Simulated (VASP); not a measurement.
Crystal: Th.

```
CELL_PARAMETERS angstrom
-2.05500 2.05500 2.05500
2.05500 -2.05500 2.05500
2.05500 2.05500 -2.05500
ATOMIC_POSITIONS crystal
Th 0.00000 0.00000 0.00000
```

This isn't the form of Th at room conditions, which is fcc.

| Item | Value |
| --- | --- |
| Program | VASP 6.6.1 |
| Task | single point |
| Functional | PBE |
| Potentials or basis | VASP PAW PBE potentials, release 64 (Th) |
| Cutoff | 900 eV |
| k mesh | 19 × 19 × 19 |
| Occupations | fermi-dirac, width 0.1 eV |
| Spin | no spin polarisation |

On this cell: pressure -3.1 GPa; band gap on the k mesh none (metal or under the smearing width).

The same run follows on a disturbed copy (grid = ENCUT=900 k=19x19x19 ISMEAR=-1 SIGMA=0.1 PREC=Accurate EDIFF=1e-08 LREAL=False ADDGRID=False LASPH=True; cell strained at random at fixed volume):

```
CELL_PARAMETERS angstrom
-2.09366 2.03385 2.00134
2.07419 -2.08005 2.02807
2.10410 2.09049 -2.04754
ATOMIC_POSITIONS crystal
Th 0.01599 0.01445 0.00983
```

Question: What does the disturbed cell give?

Answer: The energy (extrapolated to zero smearing) moves by -0.4 meV/atom; pressure -3.1 GPa; band gap on the k mesh none (metal or under the smearing width).

Stress tensor (GPa, compression positive):
```
-2.52 -0.15  0.27
-0.15 -2.96  0.62
 0.27  0.62 -3.75
```

Caveats: spin-orbit coupling is left out, which moves the levels of the heavy elements.

Time and hardware: of two timed runs behind this (PBE single point), the shorter took 2.3 min of wall time and the longer 31 min, on one MPI rank of Intel Xeon Platinum 8259CL (Skylake/Cascade Lake). Launch command: `mpirun -np 1 vasp_std > vasp.out`. The hosts were shared, so the times are rough.
